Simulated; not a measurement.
**Quadrupolar parameters in InSb under strain**

The cell is a COD entry, relaxed with PBE at fixed cell and then changed (z stretched by 1 %, ions relaxed).

```
In Sb
1.0
     0.00000    3.23910    3.27149
     3.23910    0.00000    3.27149
     3.23910    3.23910    0.00000
In Sb
1 1
Direct
  0.00000 0.00000 0.00000
  0.75000 0.75000 0.75000
```

Sites (sets of like atoms) are named by element and the number of their first atom in this list.

All values are calculated (DFT, PBE, plane waves and PAW, scalar-relativistic, 420 eV cutoff, Γ-centred 12×12×12 k-points, Fermi–Dirac smearing 0.05 eV), not measured.

V_zz is the principal component of the electric field gradient with the largest magnitude, η = (V_xx − V_yy)/V_zz and C_Q = eQV_zz/h.

¹¹⁵In: I = 9/2, Q = 772.0 mb; 123Sb: I = 7/2, Q = -692.0 mb. Q values from Pyykkö, Mol. Phys. 116, 1328 (2018).

**Question.** Which values are expected at the nuclei?

**Answer.** 

| site | atoms (order as listed) | first shell | V_zz (10²¹ V/m²) | η | C_Q (MHz) |
| --- | --- | --- | --- | --- | --- |
| In | 1 | 4 Sb at 2.81 Å | -0.29 | 0.00 | -5.47 |
| Sb | 2 | 4 In at 2.81 Å | 0.29 | 0.00 | -4.78 |

An axis of threefold or higher order runs through In and Sb, so V_zz lies along it and η is zero.

With no gap above 0.1 eV, as in a metal, the gradients can converge slowly in k. Without spin–orbit coupling (the program notes it for In and Sb) the gradients can shift by some per cent, and by up to a factor of two, as the program warns. With these PAW files V_zz is typically within 2 to 3 % of all-electron values, but misses above 10 % occur on Sb. Semilocal functionals make gaps too small and can close them, so the real compound need not be a metal.

The run behind this (2 atoms in its input) needed 20 s of wall time on one thread of Intel Xeon Platinum 8375C (Ice Lake), with a peak memory of 0.64 GiB. The command was `dft run input.yaml --threads 1 --pin off --max-ram 3072MiB --backend cpu --events-out ev --progress --plain --runs-dir out`. The host was shared, and the program was a development build.
